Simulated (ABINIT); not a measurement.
# HfS (P-6m2) in ABINIT: a series of runs, part 2 of 2

ABINIT 10.8.3 (patched build). Earlier steps stand in the parts before.

### Step 5. Single point, AM05

Input file run.abi:

```
# Pseudopotentials
pp_dirpath "./"
pseudos "Hf.GGA_PBE-JTH.xml, S.GGA_PBE-JTH.xml"

# Structure
acell 6.3970933118 6.3970933117 6.4803167811
rprim
     1.0000000000     0.0000000000     0.0000000000
    -0.5000000000     0.8660254038     0.0000000000
     0.0000000000     0.0000000000     1.0000000000
ntypat 2
znucl 72 16
natom 2
typat 1 2
xred
     0.0000000000     0.0000000000     0.0000000000
     0.6666666667     0.3333333333     0.5000000000

# Plane-wave basis
ecut 24.0
pawecutdg 46.0
pawxcdev 0

# k points
kptopt 1
ngkpt 9 9 8
nshiftk 1
shiftk 0.0 0.0 0.0

# Exchange and correlation
ixc -120135

# Bands and occupations
nband 13
occopt 3
tsmear 0.05 eV

# SCF cycle
nstep 100
tolvrs 1.0e-9

# Output
iomode 3
prtwf 0
prtden 0
prteig 0
prtebands 0
enunit 2
```

Potentials or basis: JTH PAW PBE v2.0.

Started as:

```sh
$ abinit run.abi > log 2>&1
```

run.abo:

```text
.Version 10.8.3 of ABINIT
 Symmetries : space group P-6 m 2 (#187); Bravais hP (primitive hexag.)
================================================================================
 Values of the parameters that define the memory need of the present run
     intxc =       0    ionmov =       0      iscf =      17    lmnmax =      18
     lnmax =       6     mgfft =      30  mpssoang =       3    mqgrid =    3001
     natom =       2  nloc_mem =       2    nspden =       1   nspinor =       1
    nsppol =       1      nsym =      12    n1xccc =       1    ntypat =       2
    occopt =       3   xclevel =       2
       mpw =        1317          nfft =       27000          nkpt =          60
 PAW method is used; the additional fine FFT grid is defined by:
   mgfftf=        40    nfftf =     64000
================================================================================
================================================================================

--------------------------------------------------------------------------------
[... 249 lines left out ...]
- sigma(2 2)=  4.42081688E+00  sigma(3 1)=  0.00000000E+00
- sigma(3 3)=  4.65985600E+00  sigma(2 1)= -8.74490889E-09

== END DATASET(S) ==============================================================
================================================================================

 -outvars: echo values of variables after computation  --------
            acell      6.3970933118E+00  6.3970933117E+00  6.4803167811E+00 Bohr
           etotal     -6.0496277719E+01
            fcart      1.0522924600E-28 -1.8226240051E-28 -0.0000000000E+00
                      -1.0522924600E-28  1.8226240051E-28 -0.0000000000E+00
            rprim      1.0000000000E+00  0.0000000000E+00  0.0000000000E+00
                      -5.0000000000E-01  8.6602540380E-01  0.0000000000E+00
                       0.0000000000E+00  0.0000000000E+00  1.0000000000E+00
           strten      1.5026051172E-04  1.5026051156E-04  1.5838528602E-04
                       0.0000000000E+00  0.0000000000E+00 -2.9723341190E-13
           xangst      0.0000000000E+00  0.0000000000E+00  0.0000000000E+00
                       1.6925979972E+00  9.7722190929E-01  1.7146179788E+00
             xred      0.0000000000E+00  0.0000000000E+00  0.0000000000E+00
                       6.6666666667E-01  3.3333333333E-01  5.0000000000E-01
 Calculation completed.
```

It took 28 s on 1 thread of Arm Neoverse V2, shared host; peak memory 0.13 GiB.

Results:

* Free energy: -1646.1876 eV
* Pressure: -4.5 GPa
* Band gap on the k mesh: none (metal or under the smearing width)
* Valence electrons inside the program's atomic spheres: Hf 9.56; S 3.66

Levels at points of the mesh, in eV from the Fermi level:
| k point | band 7 | band 8 | band 9 | band 10 | band 11 | band 12 |
| --- | --- | --- | --- | --- | --- | --- |
| (0.00, 0.00, 0.00) | -4.02 | -3.82 | -3.16 | 1.50 | 2.55 | 2.57 |
| (0.00, 0.00, 0.50) | -3.58 | -3.58 | -0.02 | -0.02 | 2.00 | 2.00 |

Caveat: the PAW data sets were made with another functional, which shifts forces and pressure a little.

### Step 6. Single point, revPBE

run.abi, as its differences from that of step 5:

```diff
@@ -30,3 +30,3 @@
 # Exchange and correlation
-ixc -120135
+ixc 14
```

Potentials or basis: JTH PAW PBE v2.0.

Started as:

```sh
$ abinit run.abi > log 2>&1
```

run.abo:

```text
.Version 10.8.3 of ABINIT
 Symmetries : space group P-6 m 2 (#187); Bravais hP (primitive hexag.)
================================================================================
 Values of the parameters that define the memory need of the present run
     intxc =       0    ionmov =       0      iscf =      17    lmnmax =      18
     lnmax =       6     mgfft =      30  mpssoang =       3    mqgrid =    3001
     natom =       2  nloc_mem =       2    nspden =       1   nspinor =       1
    nsppol =       1      nsym =      12    n1xccc =       1    ntypat =       2
    occopt =       3   xclevel =       2
       mpw =        1317          nfft =       27000          nkpt =          60
 PAW method is used; the additional fine FFT grid is defined by:
   mgfftf=        40    nfftf =     64000
================================================================================
================================================================================

--------------------------------------------------------------------------------
------------- Echo of variables that govern the present computation ------------
--------------------------------------------------------------------------------
 -outvars: echo values of preprocessed input variables --------
            acell      6.3970933118E+00  6.3970933117E+00  6.4803167811E+00 Bohr
              amu      1.78490000E+02  3.20660000E+01
             ecut      2.40000000E+01 Hartree
           enunit           2
                       outvar_i_n : Printing only first  50 k-points.
              ixc          14
[... 221 lines left out ...]
internal            : -6.03795114467429E+01
'-kT*entropy'       : -3.78235945420334E-05
total_energy_dc     : -6.03795492703374E+01
total_energy_dc_eV  : -1.64301123655339E+03
...

--- !EnergyTermsWithPAWCore
iteration_state     : {dtset: 1, }
comment             : 'Components of total free energy, including PAW core contributions'
Total energy        : -1.54782065641482E+04
Total energy DC     : -1.54782065754382E+04
Total energy (eV)   : -4.21183457212115E+05
Total energy DC (eV): -4.21183457519332E+05
...

 Cartesian components of stress tensor (hartree/bohr^3)
  sigma(1 1)= -1.19082678E-04  sigma(3 2)=  0.00000000E+00
  sigma(2 2)= -1.19082678E-04  sigma(3 1)=  0.00000000E+00
  sigma(3 3)= -1.51686803E-04  sigma(2 1)= -2.94801109E-13

-Cartesian components of stress tensor (GPa)         [Pressure=  3.8233E+00 GPa]
- sigma(1 1)= -3.50353335E+00  sigma(3 2)=  0.00000000E+00
- sigma(2 2)= -3.50353336E+00  sigma(3 1)=  0.00000000E+00
- sigma(3 3)= -4.46277982E+00  sigma(2 1)= -8.67334806E-09

== END DATASET(S) ==============================================================
================================================================================

 -outvars: echo values of variables after computation  --------
            acell      6.3970933118E+00  6.3970933117E+00  6.4803167811E+00 Bohr
           etotal     -6.0379549270E+01
            fcart     -0.0000000000E+00 -0.0000000000E+00 -0.0000000000E+00
                      -0.0000000000E+00 -0.0000000000E+00 -0.0000000000E+00
            rprim      1.0000000000E+00  0.0000000000E+00  0.0000000000E+00
                      -5.0000000000E-01  8.6602540380E-01  0.0000000000E+00
                       0.0000000000E+00  0.0000000000E+00  1.0000000000E+00
           strten     -1.1908267822E-04 -1.1908267837E-04 -1.5168680311E-04
                       0.0000000000E+00  0.0000000000E+00 -2.9480110867E-13
           xangst      0.0000000000E+00  0.0000000000E+00  0.0000000000E+00
                       1.6925979972E+00  9.7722190929E-01  1.7146179788E+00
             xred      0.0000000000E+00  0.0000000000E+00  0.0000000000E+00
                       6.6666666667E-01  3.3333333333E-01  5.0000000000E-01
 Calculation completed.
```

It took 24 s on 1 thread of Arm Neoverse V2, shared host; peak memory 0.13 GiB.

What came out:

* Free energy: -1643.0112 eV
* Pressure: 3.8 GPa
* Band gap on the k mesh: none (metal or under the smearing width)
* Valence electrons inside the program's atomic spheres: Hf 9.54; S 3.68

Levels at points of the mesh, in eV from the Fermi level:
```
           k point  band 7  band 8  band 9  band 10  band 11  band 12
(0.00, 0.00, 0.00)   -4.10   -3.92   -3.16     1.52     2.57     2.67
(0.00, 0.00, 0.50)   -3.67   -3.67   -0.03    -0.03     2.00     2.00
```

Caveat: the PAW data sets were made with another functional, which shifts forces and pressure a little. Spin-orbit coupling is left out, which matters for the levels of Hf.

### Step 7. The runs side by side

| level | gap on the mesh (eV) | pressure (GPa) |
| --- | --- | --- |
| PBEsol | none | -3.8 |
| RPBE | none | 4.6 |
| BLYP | none | 9.3 |
| AM05 | none | -4.5 |
| revPBE | none | 3.8 |

Alike in all rows: task single point; potentials or basis JTH PAW PBE v2.0; no spin polarisation; cell as given; k mesh 9 × 9 × 8; cutoff (eV) 653; smearing fermi-dirac 0.05 eV.

Every run on the cell as given and a fine mesh finds a metal. The pressure there spans -4.5 GPa (AM05) to 9.3 GPa (BLYP); a positive pressure means that this level wants a larger cell, a negative one a smaller.

Caveats: the PAW data sets were made with another functional, which shifts forces and pressure a little.

Total energies depend on the potentials used, so only differences within one code and one set of settings carry meaning.
